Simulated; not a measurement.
The system is Cu3N.

```
Cu N
1.0
     3.80700    0.00000    0.00000
     0.00000    3.80700    0.00000
     0.00000    0.00000    3.80700
Cu N
3 1
Direct
  0.00000 0.00000 0.50000
  0.00000 0.50000 0.00000
  0.50000 0.00000 0.00000
  0.00000 0.00000 0.00000
```

Base run:

| Quantity | Value |
| --- | --- |
| Program | unnamed code |
| Functional | LDA |
| Potentials or basis | all-electron LAPW, scalar-relativistic |
| Cutoff | 411 eV (chosen from the basis error) |
| Basis error allowed | 0.002 eV/atom |
| k mesh | 7 × 7 × 7 |
| Occupations | fermi-dirac, width 0.05 eV |
| Spin | no spin polarisation |

Its results: pressure -8.7 GPa.

Problem. The run is repeated on the same cell with these changes: functional from LDA to PBEsol. What comes out?

Solution. Pressure -4.2 GPa.

PBEsol binds less tightly than LDA, so the same cell stands under more pressure.

Wall-clock times with 4 atoms in the input: LDA band structure, 16 s; PBEsol band structure, 17 s. They ran on 2 threads of Arm Neoverse V2. The times give a sense of scale, and aren't a controlled comparison. The hosts were shared, so the times are rough. The program was a development build.
